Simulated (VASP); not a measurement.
# From an unnamed-code input to VASP: YOF (database structure)

Unnamed-code input

```yaml
crystal:
  lattice:
    - [3.833125158, 0.0, 0.0]
    - [0.0, 3.833125158, 0.0]
    - [0.0, 0.0, 5.4501432249]
  atoms:
    - { symbol: "Y", position: [0.5, 0.0, 0.7113253208] }
    - { symbol: "Y", position: [0.0, 0.5, 0.2886746792] }
    - { symbol: O, position: [0.0, 0.0, 0.5] }
    - { symbol: O, position: [0.5, 0.5, 0.5] }
    - { symbol: F, position: [0.5, 0.5, 0.0] }
    - { symbol: F, position: [0.0, 0.0, 0.0] }
kpoints:
  mp_grid: { grid: [6, 6, 6] }
  band_path:
    path:
      - [0.0, 0.0, 0.0]
      - [0.0, 0.5, 0.0]
      - [0.5, 0.5, 0.0]
      - [0.0, 0.0, 0.5]
      - [0.0, 0.5, 0.5]
      - [0.5, 0.5, 0.5]
      - [0.244792, 0.244792, -0.5]
    npoints: 1
hamiltonian:
  xc: pbe
scf:
  occupations: { method: fermi_dirac, width: 0.02 }
  n_extra_bands: 5
output:
  forces: true
  stress: true
  eigenvalues: true
```

Question: Write VASP inputs for this cell and level of theory.

Answer: 

INCAR

```
LASPH = .TRUE.
GGA = PE
NBANDS = 33
LWAVE = .FALSE.
SIGMA = 0.02
NSW = 0
PREC = Accurate
ENCUT = 520
NELM = 120
ISIF = 2
LREAL = .FALSE.
LCHARG = .FALSE.
IBRION = -1
EDIFF = 1E-7
ISMEAR = -1
```

KPOINTS

```
KPOINTS created by Atomic Simulation Environment
0
Gamma
6 6 6
0 0 0
```

KPOINTS_OPT

```
special points
7
Reciprocal
0.0000000000 0.0000000000 0.0000000000 1
0.0000000000 0.5000000000 0.0000000000 1
0.5000000000 0.5000000000 0.0000000000 1
0.0000000000 0.0000000000 0.5000000000 1
0.0000000000 0.5000000000 0.5000000000 1
0.5000000000 0.5000000000 0.5000000000 1
0.2447920000 0.2447920000 -0.5000000000 1
```

POSCAR

```
Y  O  F
 1.0000000000000000
     3.8331251580199779    0.0000000000000000    0.0000000000000000
     0.0000000000000000    3.8331251580199779   -0.0000000000000000
    -0.0000000000000000   -0.0000000000000000    5.4501432249137070
 Y   O   F
   2   2   2
Cartesian
  1.9165625790099889 -0.0000000000000000  3.8768248780154915
 -0.0000000000000000  1.9165625790099889  1.5733183468982161
 -0.0000000000000000 -0.0000000000000000  2.7250716124568535
  1.9165625790099889  1.9165625790099889  2.7250716124568535
  1.9165625790099889  1.9165625790099889  0.0000000000000000
  0.0000000000000000  0.0000000000000000  0.0000000000000000
```

VASP ran with the recommended PBE PAW datasets (48 valence electrons in the cell). Other inputs would serve too.

```tsv
	unnamed code	VASP
gap between bands v and c	5.11 eV	5.09 eV
least direct gap	5.36 eV	5.33 eV
pressure	2.9 GPa	2.8 GPa
largest force	0.06 eV/Å	0.06 eV/Å
```

Datasets and cutoffs are each program's own. VASP's cell holds 48 valence electrons and the unnamed code's 48. The unnamed code's stress includes a Pulay correction; VASP's doesn't.

Run time: the PBE single point behind this (6 atoms in its input) took 1.9 min on one MPI rank of Intel Xeon Platinum 8488C. The command was `mpirun -np 1 vasp_std`. The host was shared with other jobs.
